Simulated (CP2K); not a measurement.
# RbCl at PBE/DZVP: moving one setting at a time

Which settings matter? One reference run, then one change at a time; some changes are unwise on purpose.

Program: CP2K 2026.2. Level of theory: PBE/DZVP, atoms fixed, no spin polarisation. These are calculated values, not measurements.

### 1 Starting point

The structure is cubic, space group Fm-3m (No. 225). The conventional cell has a = 6.611 Å, b = 6.611 Å, c = 6.611 Å, α = 90.00°, β = 90.00°, γ = 90.00°. Rb (site symmetry m-3m) is surrounded by 6 Cl at 3.31 Å. Around Cl (site symmetry m-3m) lie 6 Rb at 3.31 Å.

Structure file:

```
CELL_PARAMETERS angstrom
4.67500 0.00000 0.00000
2.33750 4.04867 0.00000
2.33750 1.34956 3.81712
ATOMIC_POSITIONS crystal
Rb 0.00000 0.00000 0.00000
Cl 0.50000 0.50000 0.50000
```

### 2 The reference run

A small atomic basis brings errors of its own in gap and pressure, and the grid adds noise to the pressure.

run.inp reads:

```
&GLOBAL
 PROJECT run
 RUN_TYPE ENERGY_FORCE
 PRINT_LEVEL LOW
&END GLOBAL
&FORCE_EVAL
 METHOD QS
 STRESS_TENSOR ANALYTICAL
 &DFT
  BASIS_SET_FILE_NAME BASIS_MOLOPT
  POTENTIAL_FILE_NAME GTH_POTENTIALS
  &QS
   EXTRAPOLATION USE_GUESS
  &END QS
  &MGRID
   CUTOFF 350
   REL_CUTOFF 50
  &END MGRID
  &XC
   &XC_FUNCTIONAL PBE
   &END XC_FUNCTIONAL
  &END XC
  &KPOINTS
   SCHEME MONKHORST-PACK 5 5 5
   SYMMETRY F
   FULL_GRID F
  &END KPOINTS
  &SCF
   ADDED_MOS 8
   EPS_SCF 1e-6
   MAX_SCF 80
   &DIAGONALIZATION
   &END DIAGONALIZATION
   &MIXING
    METHOD BROYDEN_MIXING
    ALPHA 0.3
   &END MIXING
   &SMEAR
    METHOD FERMI_DIRAC
    ELECTRONIC_TEMPERATURE [K] 232
   &END SMEAR
   &PRINT
    &ITERATION_INFO
    &END ITERATION_INFO
   &END PRINT
  &END SCF
  &PRINT
   &BAND_STRUCTURE
    FILE_NAME bands.bs
    ADDED_MOS 6
    &KPOINT_SET
     UNITS B_VECTOR
     SPECIAL_POINT 0.00000000 0.00000000 0.00000000
     NPOINTS 0
    &END KPOINT_SET
    &KPOINT_SET
     UNITS B_VECTOR
     SPECIAL_POINT 0.50000000 0.00000000 0.50000000
     NPOINTS 0
    &END KPOINT_SET
    &KPOINT_SET
     UNITS B_VECTOR
     SPECIAL_POINT 0.62500000 0.25000000 0.62500000
     NPOINTS 0
    &END KPOINT_SET
    &KPOINT_SET
     UNITS B_VECTOR
     SPECIAL_POINT 0.37500000 0.37500000 0.75000000
     NPOINTS 0
    &END KPOINT_SET
    &KPOINT_SET
     UNITS B_VECTOR
     SPECIAL_POINT 0.50000000 0.50000000 0.50000000
     NPOINTS 0
    &END KPOINT_SET
    &KPOINT_SET
     UNITS B_VECTOR
     SPECIAL_POINT 0.50000000 0.25000000 0.75000000
     NPOINTS 0
    &END KPOINT_SET
   &END BAND_STRUCTURE
  &END PRINT
 &END DFT
 &SUBSYS
  &CELL
   A 4.67500316 0.00000000 0.00000000
   B 2.33750158 4.04867150 0.00000000
   C 2.33750158 1.34955717 3.81712410
  &END CELL
  &COORD
   SCALED
   Rb 0.00000000 -0.00000000 -0.00000000
   Cl 0.50000000 0.50000000 0.50000000
  &END COORD
  &KIND Rb
   BASIS_SET DZVP-MOLOPT-SR-GTH
   POTENTIAL GTH-PBE
  &END KIND
  &KIND Cl
   BASIS_SET DZVP-MOLOPT-SR-GTH
   POTENTIAL GTH-PBE
  &END KIND
 &END SUBSYS
 &PRINT
  &STRESS_TENSOR
  &END STRESS_TENSOR
  &FORCES
  &END FORCES
 &END PRINT
&END FORCE_EVAL
```

Started as:

```bash
$ cp2k.psmp -i run.inp
```

The program printed, shortened:

```text
[...]
 CP2K| version string:                                       CP2K version 2026.2
[...]
                             - Atoms:                                          2
[...]
                             - Spherical basis functions:                     27
[...]
 Number of electrons:                                                         16
[...]
     1 NoMix/Diag. 0.30E+00    0.6     0.95087512       -39.1808712725 -3.92E+01
[...]
    11 Broy./Diag. 0.30E+00    0.9     0.00000039       -39.2151806965 -3.23E-06
  *** SCF run converged in    11 steps ***
[...]
  Overlap energy of the core charge distribution:               0.00000000000000
  Self energy of the core charge distribution:                -80.34576398855803
  Core Hamiltonian energy:                                     18.19583887263837
  Hartree energy:                                              29.66328753750375
  Exchange-correlation energy:                                 -6.72854311810285
  Electronic entropic energy:                                  -0.00000000000000
  Fermi energy:                                                 0.05110821977354
  Total energy:                                               -39.21518069651877
  Total energy (extrapolated to T->0):                        -39.21518069651877
[...]
 ENERGY| Total FORCE_EVAL ( QS ) energy [hartree]            -39.215182015575152
 FORCES| Atomic forces [hartree/bohr]
 FORCES|   Atom     x               y               z               |f|
 FORCES|      1 -1.02171200E-14 -4.86949563E-15 -5.68572669E-15   1.26660577E-14
 FORCES|      2  8.30411391E-15 -5.50858505E-15  2.39583341E-15   1.02490407E-14
 FORCES| Sum    -1.91300607E-15 -1.03780807E-14 -3.28989328E-15
 FORCES| Total atomic force                                       1.10538477E-14
 STRESS| Analytical stress tensor [bar]
 STRESS|                        x                   y                   z
 STRESS|      x        8.07791008354E+03   1.54657534901E+00   1.09359344587E+00
 STRESS|      y        1.54657534901E+00   8.07707032276E+03   8.60486492025E-01
 STRESS|      z        1.09359344587E+00   8.60486492025E-01   8.07636631944E+03
 STRESS| 1/3 Trace                                             8.07711557525E+03
 STRESS| Determinant                                           5.26949332746E+11
[...]
```

Wall time 13 s (2 threads of Arm Neoverse V1, shared host); peak memory 0.25 GiB.

Gap 4.90 eV; pressure 0.8 GPa.

### 3 Change: KPOINTS = 2x2x2

Changes to run.inp since step 2:

```diff
@@ -23,3 +23,3 @@
   &KPOINTS
-   SCHEME MONKHORST-PACK 5 5 5
+   SCHEME MONKHORST-PACK 2 2 2
    SYMMETRY F
```

Started as:

```bash
$ cp2k.psmp -i run.inp
```

The program printed, shortened:

```text
[...]
 CP2K| version string:                                       CP2K version 2026.2
[...]
                             - Atoms:                                          2
[...]
                             - Spherical basis functions:                     27
[...]
 Number of electrons:                                                         16
[...]
     1 NoMix/Diag. 0.30E+00    0.4     2.02456523       -39.1808712725 -3.92E+01
[...]
    11 Broy./Diag. 0.30E+00    0.8     0.00000041       -39.2156691716 -3.39E-06
  *** SCF run converged in    11 steps ***
[...]
  Overlap energy of the core charge distribution:               0.00000000000000
  Self energy of the core charge distribution:                -80.34576398855803
  Core Hamiltonian energy:                                     18.19157608060505
  Hartree energy:                                              29.66603897647855
  Exchange-correlation energy:                                 -6.72752024011405
  Electronic entropic energy:                                  -0.00000000000000
  Fermi energy:                                                 0.14600457943184
  Total energy:                                               -39.21566917158847
  Total energy (extrapolated to T->0):                        -39.21566917158847
[...]
 ENERGY| Total FORCE_EVAL ( QS ) energy [hartree]            -39.215670417388296
 FORCES| Atomic forces [hartree/bohr]
 FORCES|   Atom     x               y               z               |f|
 FORCES|      1 -1.16144795E-15  1.31158033E-15  2.18181550E-15   2.79812851E-15
 FORCES|      2  6.82529038E-15 -7.80535966E-15 -2.04743822E-15   1.05688330E-14
 FORCES| Sum     5.66384243E-15 -6.49377933E-15  1.34377275E-16
 FORCES| Total atomic force                                       8.61779197E-15
 STRESS| Analytical stress tensor [bar]
 STRESS|                        x                   y                   z
 STRESS|      x        5.33942748650E+03  -1.83661608624E+03  -1.29741679843E+03
 STRESS|      y       -1.83661608624E+03   7.45942137848E+03  -7.48861385625E+02
 STRESS|      z       -1.29741679843E+03  -7.48861385625E+02   7.99011514332E+03
 STRESS| 1/3 Trace                                             6.92965466943E+03
 STRESS| Determinant                                           2.72167139881E+11
[...]
```

It took 10 s on 2 threads of Arm Neoverse V1, shared host; peak memory 0.25 GiB.

Against the reference run the gap moves by +0.01 eV and the energy by -6.6 meV/atom.

### 4 Change: CUTOFF = 120

Changes to run.inp since step 3:

```diff
@@ -15,3 +15,3 @@
   &MGRID
-   CUTOFF 350
+   CUTOFF 120
    REL_CUTOFF 50
@@ -23,3 +23,3 @@
   &KPOINTS
-   SCHEME MONKHORST-PACK 2 2 2
+   SCHEME MONKHORST-PACK 5 5 5
    SYMMETRY F
```

Started as:

```bash
$ cp2k.psmp -i run.inp
```

The program printed, shortened:

```text
[...]
 CP2K| version string:                                       CP2K version 2026.2
[...]
                             - Atoms:                                          2
[...]
                             - Spherical basis functions:                     27
[...]
 Number of electrons:                                                         16
[...]
     1 NoMix/Diag. 0.30E+00    0.5     0.95086998       -39.1809452810 -3.92E+01
[...]
    11 Broy./Diag. 0.30E+00    0.7     0.00000038       -39.2152608609 -3.23E-06
  *** SCF run converged in    11 steps ***
[...]
  Overlap energy of the core charge distribution:               0.00000000000000
  Self energy of the core charge distribution:                -80.34576398855803
  Core Hamiltonian energy:                                     18.19588213038132
  Hartree energy:                                              29.66327362428945
  Exchange-correlation energy:                                 -6.72865262698230
  Electronic entropic energy:                                  -0.00000000000000
  Fermi energy:                                                 0.05109504753535
  Total energy:                                               -39.21526086086956
  Total energy (extrapolated to T->0):                        -39.21526086086956
[...]
 ENERGY| Total FORCE_EVAL ( QS ) energy [hartree]            -39.215262088859163
 FORCES| Atomic forces [hartree/bohr]
 FORCES|   Atom     x               y               z               |f|
 FORCES|      1 -1.38100815E-15  1.49237195E-15 -1.98202730E-15   2.83950520E-15
 FORCES|      2  7.83899302E-15 -1.16149980E-14 -1.29557945E-15   1.40725448E-14
 FORCES| Sum     6.45798487E-15 -1.01226261E-14 -3.27760675E-15
 FORCES| Total atomic force                                       1.24465189E-14
 STRESS| Analytical stress tensor [bar]
 STRESS|                        x                   y                   z
 STRESS|      x        8.37854065605E+03   1.58227981445E+02   1.11883843955E+02
 STRESS|      y        1.58227981445E+02   8.19678101607E+03   6.48256833964E+01
 STRESS|      z        1.11883843955E+02   6.48256833964E+01   8.15084691743E+03
 STRESS| 1/3 Trace                                             8.24205619651E+03
 STRESS| Determinant                                           5.59436640071E+11
[...]
```

Run time: 9.2 s. Hardware: 2 threads of Arm Neoverse V1, shared host; peak memory 0.18 GiB.

Against the reference run the gap moves by 0.00 eV and the energy by -1.1 meV/atom.

### 5 Change: XC_FUNCTIONAL = BLYP

Changes to run.inp since step 4:

```diff
@@ -15,3 +15,3 @@
   &MGRID
-   CUTOFF 120
+   CUTOFF 350
    REL_CUTOFF 50
@@ -19,3 +19,3 @@
   &XC
-   &XC_FUNCTIONAL PBE
+   &XC_FUNCTIONAL BLYP
    &END XC_FUNCTIONAL
```

Started as:

```bash
$ cp2k.psmp -i run.inp
```

The program printed, shortened:

```text
[...]
 CP2K| version string:                                       CP2K version 2026.2
[...]
                             - Atoms:                                          2
[...]
                             - Spherical basis functions:                     27
[...]
 Number of electrons:                                                         16
[...]
     1 NoMix/Diag. 0.30E+00    0.6     0.96009643       -39.1082318049 -3.91E+01
[...]
    12 Broy./Diag. 0.30E+00    0.9     0.00000038       -39.1455354403 -3.57E-06
  *** SCF run converged in    12 steps ***
[...]
  Overlap energy of the core charge distribution:               0.00000000000000
  Self energy of the core charge distribution:                -80.34576398855803
  Core Hamiltonian energy:                                     18.22623831621951
  Hartree energy:                                              29.63938115038763
  Exchange-correlation energy:                                 -6.66539091838418
  Electronic entropic energy:                                  -0.00000000000000
  Fermi energy:                                                 0.05589249250618
  Total energy:                                               -39.14553544033507
  Total energy (extrapolated to T->0):                        -39.14553544033507
[...]
 ENERGY| Total FORCE_EVAL ( QS ) energy [hartree]            -39.145535983842748
 FORCES| Atomic forces [hartree/bohr]
 FORCES|   Atom     x               y               z               |f|
 FORCES|      1 -6.10468655E-15 -5.01899714E-15 -4.72342019E-15   9.20696630E-15
 FORCES|      2  2.42302353E-15 -1.12417020E-14 -6.45662211E-15   1.31884372E-14
 FORCES| Sum    -3.68166302E-15 -1.62606992E-14 -1.11800423E-14
 FORCES| Total atomic force                                       2.00738219E-14
 STRESS| Analytical stress tensor [bar]
 STRESS|                        x                   y                   z
 STRESS|      x        1.50846811824E+04   6.04929322715E+00   4.27749654566E+00
 STRESS|      y        6.04929322715E+00   1.50786328350E+04   2.68577553524E+00
 STRESS|      z        4.27749654566E+00   2.68577553524E+00   1.50766426002E+04
 STRESS| 1/3 Trace                                             1.50799855392E+04
 STRESS| Determinant                                           3.42927744600E+12
[...]
```

Wall time 13 s (2 threads of Arm Neoverse V1, shared host); peak memory 0.26 GiB.

Totals of another method or basis aren't compared here.

### 6 Change: KPOINTS = 7x7x7

Changes to run.inp since step 5:

```diff
@@ -19,3 +19,3 @@
   &XC
-   &XC_FUNCTIONAL BLYP
+   &XC_FUNCTIONAL PBE
    &END XC_FUNCTIONAL
@@ -23,3 +23,3 @@
   &KPOINTS
-   SCHEME MONKHORST-PACK 5 5 5
+   SCHEME MONKHORST-PACK 7 7 7
    SYMMETRY F
```

Started as:

```bash
$ cp2k.psmp -i run.inp
```

The program printed, shortened:

```text
[...]
 CP2K| version string:                                       CP2K version 2026.2
[...]
                             - Atoms:                                          2
[...]
                             - Spherical basis functions:                     27
[...]
 Number of electrons:                                                         16
[...]
     1 NoMix/Diag. 0.30E+00    1.0     0.95054983       -39.1808712725 -3.92E+01
[...]
    11 Broy./Diag. 0.30E+00    1.3     0.00000039       -39.2151810319 -3.23E-06
  *** SCF run converged in    11 steps ***
[...]
  Overlap energy of the core charge distribution:               0.00000000000000
  Self energy of the core charge distribution:                -80.34576398855803
  Core Hamiltonian energy:                                     18.19580334099868
  Hartree energy:                                              29.66331142208130
  Exchange-correlation energy:                                 -6.72853180640718
  Electronic entropic energy:                                  -0.00000000000000
  Fermi energy:                                                 0.05110575067151
  Total energy:                                               -39.21518103188522
  Total energy (extrapolated to T->0):                        -39.21518103188522
[...]
 ENERGY| Total FORCE_EVAL ( QS ) energy [hartree]            -39.215182345070495
 FORCES| Atomic forces [hartree/bohr]
 FORCES|   Atom     x               y               z               |f|
 FORCES|      1  5.22192680E-16  2.54820250E-15 -4.23083876E-15   4.96648949E-15
 FORCES|      2  4.62250949E-15 -5.41528729E-15 -7.31646466E-15   1.02089953E-14
 FORCES| Sum     5.14470217E-15 -2.86708480E-15 -1.15473034E-14
 FORCES| Total atomic force                                       1.29625751E-14
 STRESS| Analytical stress tensor [bar]
 STRESS|                        x                   y                   z
 STRESS|      x        8.06230525855E+03   1.54655520199E+00   1.09357913132E+00
 STRESS|      y        1.54655520199E+00   8.06150562906E+03   9.08344387268E-01
 STRESS|      z        1.09357913132E+00   9.08344387268E-01   8.06080845086E+03
 STRESS| 1/3 Trace                                             8.06153977949E+03
 STRESS| Determinant                                           5.23906722097E+11
[...]
```

Run time: 17 s. Hardware: 2 threads of Arm Neoverse V1, shared host; peak memory 0.25 GiB.

Against the reference run the gap moves by 0.00 eV and the energy by 0.0 meV/atom.

### 7 Change: CUTOFF = 280

Changes to run.inp since step 6:

```diff
@@ -15,3 +15,3 @@
   &MGRID
-   CUTOFF 350
+   CUTOFF 280
    REL_CUTOFF 50
@@ -23,3 +23,3 @@
   &KPOINTS
-   SCHEME MONKHORST-PACK 7 7 7
+   SCHEME MONKHORST-PACK 5 5 5
    SYMMETRY F
```

Started as:

```bash
$ cp2k.psmp -i run.inp
```

The program printed, shortened:

```text
[...]
 CP2K| version string:                                       CP2K version 2026.2
[...]
                             - Atoms:                                          2
[...]
                             - Spherical basis functions:                     27
[...]
 Number of electrons:                                                         16
[...]
     1 NoMix/Diag. 0.30E+00    0.5     0.95087496       -39.1808773680 -3.92E+01
[...]
    11 Broy./Diag. 0.30E+00    0.7     0.00000039       -39.2151872179 -3.23E-06
  *** SCF run converged in    11 steps ***
[...]
  Overlap energy of the core charge distribution:               0.00000000000000
  Self energy of the core charge distribution:                -80.34576398855803
  Core Hamiltonian energy:                                     18.19584401972650
  Hartree energy:                                              29.66328304696817
  Exchange-correlation energy:                                 -6.72855029606172
  Electronic entropic energy:                                  -0.00000000000000
  Fermi energy:                                                 0.05110831340244
  Total energy:                                               -39.21518721792508
  Total energy (extrapolated to T->0):                        -39.21518721792508
[...]
 ENERGY| Total FORCE_EVAL ( QS ) energy [hartree]            -39.215188526477689
 FORCES| Atomic forces [hartree/bohr]
 FORCES|   Atom     x               y               z               |f|
 FORCES|      1  2.11557723E-15 -2.66191405E-15  1.08965132E-14   1.14147034E-14
 FORCES|      2  1.90855734E-15 -9.15855418E-15 -3.83992742E-15   1.01127023E-14
 FORCES| Sum     4.02413457E-15 -1.18204682E-14  7.05658579E-15
 FORCES| Total atomic force                                       1.43426821E-14
 STRESS| Analytical stress tensor [bar]
 STRESS|                        x                   y                   z
 STRESS|      x        8.10891903115E+03   9.40794918940E+00   6.65242534660E+00
 STRESS|      y        9.40794918940E+00   8.09900174789E+03   4.06987608542E+00
 STRESS|      z        6.65242534660E+00   4.06987608542E+00   8.09602834810E+03
 STRESS| 1/3 Trace                                             8.10131637571E+03
 STRESS| Determinant                                           5.31698566533E+11
[...]
```

It took 9.7 s on 2 threads of Arm Neoverse V1, shared host; peak memory 0.23 GiB.

Against the reference run the gap moves by 0.00 eV and the energy by -0.1 meV/atom.

### 8 Change: BASIS_SET = DZVP-MOLOPT-GTH

Changes to run.inp since step 7:

```diff
@@ -15,3 +15,3 @@
   &MGRID
-   CUTOFF 280
+   CUTOFF 350
    REL_CUTOFF 50
@@ -95,3 +95,3 @@
   &KIND Rb
-   BASIS_SET DZVP-MOLOPT-SR-GTH
+   BASIS_SET DZVP-MOLOPT-GTH
    POTENTIAL GTH-PBE
@@ -99,3 +99,3 @@
   &KIND Cl
-   BASIS_SET DZVP-MOLOPT-SR-GTH
+   BASIS_SET DZVP-MOLOPT-GTH
    POTENTIAL GTH-PBE
```

Started as:

```bash
$ cp2k.psmp -i run.inp
```

The program printed:

```text
[... start of the log left out ...]
 * /| |                                                                        *
 *******************************************************************************

 ===== Routine Calling Stack =====

            3 read_qs_kind
            2 create_qs_kind_set
            1 CP2K

Program received signal SIGABRT: Process abort signal.

Backtrace for this error:
#0  0x5d90897809df in ???
#1  0x5d90aa024cac in __pthread_kill_implementation
#2  0x5d90a9fcbfb7 in raise
#3  0x5d90a9fb5d37 in abort
#4  0x5d9089e42d83 in ???
#5  0x5d9089e44297 in ???
#6  0x5d9089d9551b in ???
#7  0x5d9089a7c01b in ???
#8  0x5d9089a84daf in ???
#9  0x5d9089b57903 in ???
#10  0x5d9089a13803 in ???
#11  0x5d908981546f in ???
#12  0x5d908a0f6783 in ???
#13  0x5d908a0f9d0b in ???
#14  0x5d9089810db3 in ???
#15  0x5d908980ef13 in ???
#16  0x5d90a9fb6573 in __libc_start_call_main
#17  0x5d90a9fb6657 in __libc_start_main_impl
#18  0x5d908980f06f in ???
#19  0xffffffffffffffff in ???
```

Run time: 0.2 s. Hardware: 2 threads of Arm Neoverse V1, shared host; peak memory 0.13 GiB.

The program refused the job.

### 9 Results

| change | ends | gap (eV) | energy (meV/atom) | pressure (GPa) | time |
| --- | --- | --- | --- | --- | --- |
| none | converged | 4.90 | 0 | 0.8 | 13 s |
| KPOINTS = 2x2x2 | converged | +0.01 | -6.6 | -0.1 | 10 s |
| CUTOFF = 120 | converged | 0.00 | -1.1 | 0.0 | 9.2 s |
| XC_FUNCTIONAL = BLYP | converged | +0.01 | – | +0.7 | 13 s |
| KPOINTS = 7x7x7 | converged | 0.00 | 0.0 | 0.0 | 17 s |
| CUTOFF = 280 | converged | 0.00 | -0.1 | 0.0 | 9.7 s |
| BASIS_SET = DZVP-MOLOPT-GTH | refused | – | – | – | 0.2 s |

The first row holds values, the others changes from it. Keys are the program's: temperature in eV (tblite) or K (CP2K), cutoffs in Ry, CUTOFP in Å. Among the numerical settings, KPOINTS = 2x2x2 moves the energy most (-6.6 meV/atom). 1 of the 6 changes gave no result. The changed runs test settings; they are no properties of the crystal.
